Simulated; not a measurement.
InGaP2:

```
In Ga P
1.0
     2.02737    1.17050    6.63434
    -2.02737    1.17050    6.63434
     0.00000   -2.34101    6.63434
In Ga P
1 1 2
Cartesian
  0.0000 0.0000 9.9466
  0.0000 0.0000 19.8987
  0.0000 0.0000 7.3650
  0.0000 0.0000 17.5231
```

The cell comes from a database or a generator and needn't be the stable form of this composition.

Base run:

```yaml
Program: an electronic-structure code
Functional: r2SCAN
Potentials_or_basis: all-electron LAPW, scalar-relativistic
Cutoff: 249 eV (chosen from the basis error)
Basis_error_allowed: 0.002 eV/atom
k_mesh: 8 × 8 × 8
Occupations: fermi-dirac, width 0.05 eV
Spin: no spin polarisation
```

Its results: band gap on the k mesh 0.95 eV, direct; pressure -1.9 GPa; largest force 0.049 eV/Å.

Problem. The run is repeated on the same cell with these changes: functional from r2SCAN to PBEsol. What comes out?

Solution. Band gap on the k mesh 0.48 eV, direct; pressure -2.6 GPa; largest force 0.055 eV/Å.

r2SCAN gives the wider gap, since meta-GGAs in the generalised Kohn-Sham scheme recover part of the derivative discontinuity.

Caveats: spin-orbit coupling is left out, which moves the levels of the heavy elements.

Wall-clock times with 4 atoms in the input: PBEsol band structure, 49 s; r2SCAN band structure, 54 s. They ran on 2 threads of Arm Neoverse V2. This isn't a like-for-like benchmark. The hosts were shared, so the times are rough. The program was a development build.
